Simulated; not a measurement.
Crystal: BN.

```
CELL_PARAMETERS angstrom
1.25112 0.72234 3.37293
-1.25112 0.72234 3.37293
0.00000 -1.44467 3.37293
ATOMIC_POSITIONS crystal
N 0.66724 0.66724 0.66724
B 0.00033 0.00033 0.00033
```

The cell is a database's computed one.

* Program: an electronic-structure code
* Task: relaxation of cell and atoms
* Functional: PBE
* Potentials or basis: built-in PAW
* Cutoff: 420 eV (not typed: the program's choice for these potentials)
* k mesh: 12 × 12 × 12
* Occupations: fermi-dirac, width 0.05 eV
* Spin: no spin polarisation

At the start: volume 9.14 Å³/atom.

Problem. How do energy, volume and symmetry change on relaxing?

Solution. It ends after 25 steps and the volume is 11.42 Å³/atom (+24.9 %); space group R3m (No. 160, to 0.05 Å).

The path:
| step | energy change (eV) | largest force (eV/Å) | volume (Å³) |
| --- | --- | --- | --- |
| 1 | 0.0000 | 0.0030 | 18.29 |
| 2 | -0.0054 | 0.0079 | 19.09 |
| 3 | -0.0050 | 0.0056 | 19.54 |
| 4 | -0.0049 | 0.0020 | 19.55 |
| 5 | -0.0136 | 0.0022 | 19.55 |
| 6 | -0.0140 | 0.0005 | 20.05 |
| 7 | -0.0128 | 0.0102 | 20.53 |
| 8 | -0.0126 | 0.0004 | 20.58 |
| 9 | -0.0188 | 0.0006 | 20.58 |
| 10 | -0.0181 | 0.0001 | 21.03 |
| 11 | -0.0170 | 0.0002 | 21.32 |
| 12 | -0.0207 | 0.0004 | 21.32 |
| 13 | -0.0197 | 0.0002 | 21.70 |
| 14 | -0.0192 | 0.0001 | 21.84 |
| 15 | -0.0214 | 0.0001 | 21.84 |
| 16 | -0.0209 | 0.0001 | 22.05 |
| 17 | -0.0203 | 0.0000 | 22.22 |
| 18 | -0.0218 | 0.0000 | 22.22 |
| 19 | -0.0211 | 0.0001 | 22.46 |
| 20 | -0.0209 | 0.0001 | 22.50 |
| 21 | -0.0220 | 0.0000 | 22.50 |
| 22 | -0.0214 | 0.0004 | 22.69 |
| 23 | -0.0220 | 0.0003 | 22.69 |
| 24 | -0.0216 | 0.0002 | 22.84 |
| 25 | -0.0221 | 0.0002 | 22.84 |

Final structure:
```cif
data_structure
_symmetry_space_group_name_H-M 'P 1'
_symmetry_Int_Tables_number 1
_cell_length_a 4.4238
_cell_length_b 4.4238
_cell_length_c 4.4238
_cell_angle_alpha 32.990
_cell_angle_beta 32.990
_cell_angle_gamma 32.990
_cell_volume 22.84
loop_
_atom_site_label
_atom_site_type_symbol
_atom_site_fract_x
_atom_site_fract_y
_atom_site_fract_z
_atom_site_occupancy
N1 N 0.66712 0.66712 0.66712 1
B1 B 0.00044 0.00044 0.00044 1
```

Caveat: the volume moved by over 15 %; the plane-wave basis is chosen anew once the cell has moved, so the energies of steps on either side of that aren't comparable; the pressure holds a Pulay correction of +0.5 GPa for the finite cutoff.

Cost: a run of the PBE cell relaxation behind this (2 atoms in its input) took 59 s (wall time) on 2 threads of Arm Neoverse V2, with a peak memory of 0.34 GiB. The command was `dft run input.yaml --threads 2 --pin off --max-ram 5632MiB --backend cpu --events-out ev --progress --plain --runs-dir out`. The host was shared with other jobs. The program was a development build.
